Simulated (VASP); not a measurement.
Set up this calculation in VASP 6.6.1, as the native input.

```yaml
Task: single point
Functional: PBE
Potentials_or_basis: VASP PAW PBE potentials, release 64 (Cs_sv, Br)
Cutoff: 520 eV
k_mesh: 6 × 6 × 6
Occupations: gaussian, width 0.02 eV
Spin: no spin polarisation
Dipole_correction: no
Further_INCAR_settings: ALGO = Fast; EDIFF = 1e-06; NBANDS = 15
```

The structure of CsBr lies in POSCAR:

```
CsBr
1.0
    4.2860000000      0.0000000000      0.0000000000
    0.0000000000      4.2860000000      0.0000000000
    0.0000000000      0.0000000000      4.2860000000
Cs Br
1 1
Direct
    0.0101656556      0.0025361643     -0.0006696220
    0.5000000000      0.5000000000      0.5000000000
```

The cell isn't the ideal one: one atom moved.

These files were run (other wordings do the same):

INCAR

```
SYSTEM = CsBr
PREC = Accurate ; ENCUT = 520
EDIFF = 1E-6 ; ISMEAR = 0
SIGMA = 0.02 ; LREAL = .FALSE.
LASPH = .TRUE. ; NELM = 100
ALGO = Fast ; ISIF = 2
LWAVE = .FALSE. ; LCHARG = .FALSE.
GGA = PE ; NBANDS = 15
```

KPOINTS

```
Automatic mesh
0
G
  6 6 6
  0 0 0
```

Potentials or basis: VASP PAW PBE potentials, release 64 (Cs_sv, Br).

The run is started by

```bash
$ cat potpaw_PBE.64/Cs_sv/POTCAR potpaw_PBE.64/Br/POTCAR > POTCAR
$ mpirun -np 1 vasp_std > vasp.out
```

It gave:

```
Pressure               : 1.1 GPa
Largest force          : 0.040 eV/Å
Band gap on the k mesh : 4.52 eV, direct
```

Caveat: spin-orbit coupling is left out, which moves the levels of the heavy elements.

Run time: 59 s on 1 thread of Intel(R) Xeon(R) Platinum 8488C (Sapphire Rapids) (shared host), peak memory 0.27 GiB.
